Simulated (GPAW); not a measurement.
GaAs:

```
As Ga
1.0
     3.99359    0.00000    0.00000
    -1.99680    3.45855    0.00000
     0.00000    0.00000    6.58611
As Ga
2 2
Direct
  0.66667 0.33333 0.87402
  0.33333 0.66667 0.37402
  0.66667 0.33333 0.49998
  0.33333 0.66667 0.99998
```

Measurements of this composition are mostly on another form, of space group No. 216.

Base run:

- Program: GPAW 26.7.0
- Functional: optB88-vdW
- Potentials or basis: GPAW PAW data sets (gpaw-data 1.2.1)
- Cutoff: 600 eV
- Basis: pw
- k mesh: 6 × 6 × 3
- Occupations: fermi-dirac, width 0.05 eV
- Spin: spin-orbit coupling, no magnetisation

Its results: band gap on the k mesh 0.34 eV, direct; largest force 0.037 eV/Å.

Task: The run is repeated on the same cell with these changes: functional from optB88-vdW to vdW-DF; spin axis theta (degrees) from 54.7 to 90. What comes out?

Result: Band gap on the k mesh 0.47 eV, direct; largest force 0.045 eV/Å.

Caveats: spin-orbit coupling was added after a scalar SCF, so levels and gaps hold it while energy, forces, pressure and moments don't; this program's spin-orbit splittings come out too wide for heavy elements; the PAW data sets were made with another functional, which shifts forces and pressure a little; with rounded positions the older calculator's symmetry can spoil forces and stress (some runs).

Wall time of the runs with 4 atoms in the input: vdW-DF band structure, 54 s on one thread of Arm Neoverse V2; optB88-vdW band structure, 60 s on one thread of Arm Neoverse V1. This isn't a like-for-like benchmark. The hosts were shared with other jobs.
